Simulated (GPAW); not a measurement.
Runs of GPAW 26.7.0 on Li2S. It takes space group Fm-3m (No. 225, cubic). The conventional cell has a = 5.689 Å, b = 5.689 Å, c = 5.689 Å, α = 90.00°, β = 90.00°, γ = 90.00°. S (site symmetry m-3m) is surrounded by 8 Li at 2.46 Å. Around Li (site symmetry -43m) lie 4 S at 2.46 Å. 

```tsv
task	level	potentials or basis	cell	k mesh	optimizer	fmax	max steps	convergence	band path	gap on the mesh (eV)	pressure (GPa)	V0 of scaled cells (Å³/atom)	relaxed volume (Å³/atom)	B0 (GPa)
equation of state	PBEsol+D3	PAW data sets generated in the run's folder for this functional, pw	as given	7 × 7 × 7	-	-	-	-	-	-	-	14.52	-	46
equation of state	PBE	GPAW PAW data sets (gpaw-data 1.2.1), pw	as given	8 × 8 × 8	-	-	-	-	-	-	-	15.69	-	41
equation of state	PBEsol	PAW data sets generated in the run's folder for this functional, pw	as given	8 × 8 × 8	-	-	-	-	-	-	-	15.14	-	(a)
equation of state	LDA	the program's PAW data sets (release 1.2.1) made for this functional, pw	as given	8 × 8 × 8	-	-	-	-	-	-	-	14.66	-	46
relaxation of cell and atoms	PBEsol+D3(BJ)	PAW data sets generated in the run's folder for this functional, pw	relaxed	8 × 8 × 8	BFGS	0.02 eV/Å	60	density=1e-05 forces=0.0001	-	3.15	0.0	-	14.29	-
relaxation of cell and atoms	RPBE+D4	the program's PAW data sets (release 1.2.1) made for this functional, pw	relaxed	8 × 8 × 8	BFGS	0.02 eV/Å	60	density=1e-05 forces=0.0001	-	3.54	-0.2	-	(c)	-
single point	PBEsol	PAW data sets generated in the run's folder for this functional, pw	as given	8 × 8 × 8	-	-	-	-	-	3.21	-0.6	-	-	-
band structure	LDA	the program's PAW data sets (release 1.2.1) made for this functional, pw	as given	8 × 8 × 8	-	-	-	-	GXWKGLUWLK,UX	3.16	(b)	-	-	-
```

Alike in all rows: no spin polarisation; cutoff (eV) 800; smearing fermi-dirac 0.05 eV.

Q: Fill in the values left out.

A: (a) 42; (b) -1.9; (c) 15.34.

Caveats: the real-space grid changes only in steps as the cell moves (some runs).

A k mesh can miss the band edges.

Not every run made on this cell is shown here.

Run times: 8 timed runs behind this (inputs of 3 atoms) took 14 s to 1.8 min of wall time each (median 51 s), on one thread of various AMD EPYC and Arm Neoverse processors. Of these: PBEsol single point, 14 s; RPBE+D4 cell relaxation, 20 s; PBE equation of state, 48 s; PBEsol+D3(BJ) cell relaxation, 54 s; PBEsol equation of state, 86 s; LDA equation of state, 1.8 min. This isn't a like-for-like benchmark. The hosts were shared with other jobs.
